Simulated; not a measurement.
**Te2W: equation of state with PBEsol+D4**

Te2W:

```
W Te
1.0
     3.49600    0.00000    0.00000
     0.00000    6.28200    0.00000
     0.00000    0.00000   14.07000
W Te
4 8
Direct
  0.00000 0.90050 0.50000
  0.50000 0.09950 0.00000
  0.50000 0.54140 0.51490
  0.00000 0.45860 0.01490
  0.50000 0.80020 0.36000
  0.00000 0.19980 0.86000
  0.00000 0.85170 0.11070
  0.50000 0.14830 0.61070
  0.50000 0.35590 0.15510
  0.00000 0.64410 0.65510
  0.00000 0.29410 0.40350
  0.50000 0.70590 0.90350
```

| Item | Value |
| --- | --- |
| Program | unnamed code |
| Task | equation of state |
| Functional | PBEsol |
| Dispersion | D4 |
| Potentials or basis | built-in PAW |
| Cutoff | 420 eV |
| Density cutoff | 1680 eV |
| k mesh | 8 × 5 × 2 |
| Occupations | fermi-dirac, width 0.05 eV |
| Spin | no spin polarisation |

- Equilibrium volume: 24.94 Å³/atom
- Bulk modulus at fixed shape and positions: 116 GPa
- Pressure derivative of the bulk modulus: 4.5

Energy against volume, from the lowest point:
```csv
volume (Å³/atom),energy (meV/atom)
24.205,7.61
24.720,0.00
25.235,0.49
25.750,8.20
26.265,22.37
26.780,42.30
27.295,67.36
```

All runs of the series together: 8.1 min on 2 threads of Arm Neoverse V1, with other jobs on the host.

Caveat: the cell was scaled at fixed shape and fractional positions, which overstates the stiffness of a crystal with free parameters, most of all of layers and chains. Spin-orbit coupling is left out, which matters for the levels of Te, W.
